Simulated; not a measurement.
BN: force along direction against displacement

All atoms of one element of a crystal moved along a line, all else fixed, by plane-wave density functional theory with PAW datasets, free energies less that of the undisturbed cell, pressure positive in compression; scalar-relativistic. The results are calculated, by an electronic-structure code.

The cell before atoms are moved (space group Fmm2, No. 42):
```
CELL_PARAMETERS angstrom
0.00000 3.49530 2.16610
1.25160 0.00000 2.16610
1.25160 3.49530 0.00000
ATOMIC_POSITIONS crystal
B 0.00000 0.00000 0.00000
N 0.66670 0.66670 0.33330
```

Settings of every row: functional LDA; dispersion none; spin none; wave cutoff 420 eV; k mesh 12x12x12; occupations gaussian; smearing width 0.05 eV; k shift 0x0x0; start as given; moved element B; direction 0, 0, 1 Cartesian unit vector.

Limits: reference crystal is not relaxed; the cell comes from a prototype or a list of computed structures and needn't be the stable phase.

| row | displacement (Å) | force along direction (eV/Å summed over the moved atoms) | energy change (eV a cell) | pressure (GPa) |
| --- | --- | --- | --- | --- |
| 1 | -0.2 | 11.54 | 1.0281 | 14.073 |
| 2 | -0.15 | 7.88 | 0.5456 | 5.555 |
| 3 | -0.1 | 4.83 | 0.2299 | -0.084 |
| 4 | -0.05 | 2.24 | 0.0548 | -3.226 |
| 5 | 0 | ? | ? | ? |
| 6 | 0.05 | -1.90 | 0.0484 | -3.365 |
| 7 | 0.1 | -3.49 | 0.1844 | -0.976 |
| 8 | 0.15 | -4.76 | 0.392 | 2.667 |
| 9 | 0.175 | -5.26 | 0.5174 | 4.871 |
| 10 | 0.2 | -5.68 | 0.6543 | 7.285 |

Question: what force along direction should row 5 give?

Worked fit of force along direction. Take t = displacement, in Å. The shown rows have t = -0.2, -0.15, -0.1, -0.05, 0.05, 0.1, 0.15, 0.175, 0.2. Least squares give force along direction = −0.051 − 42.548 × t + 73.65 × t² eV/Å summed over the moved atoms; a straight line predicts inner rows, each left out in turn, worse (root mean square 0.96 against 0.1 eV/Å summed over the moved atoms). The rows lie off it by 0.14, -0.11, -0.11, -0.02, 0.09, 0.08, 0.02, -0.02, -0.07 (root mean square 0.085 eV/Å summed over the moved atoms). The withheld row has t = 0, so the fit gives −0.051 − 42.548 × (0) + 73.65 × (0)² = -0.05 eV/Å summed over the moved atoms.

The calculation gave 0.01 eV/Å summed over the moved atoms. The fit lies 0.06 eV/Å summed over the moved atoms (580 % of the value, 0.35 % of the column's range) below it; its largest miss of a shown row is 0.14 eV/Å summed over the moved atoms.

The other values of row 5: energy change 0 eV a cell; pressure -4.215 GPa.
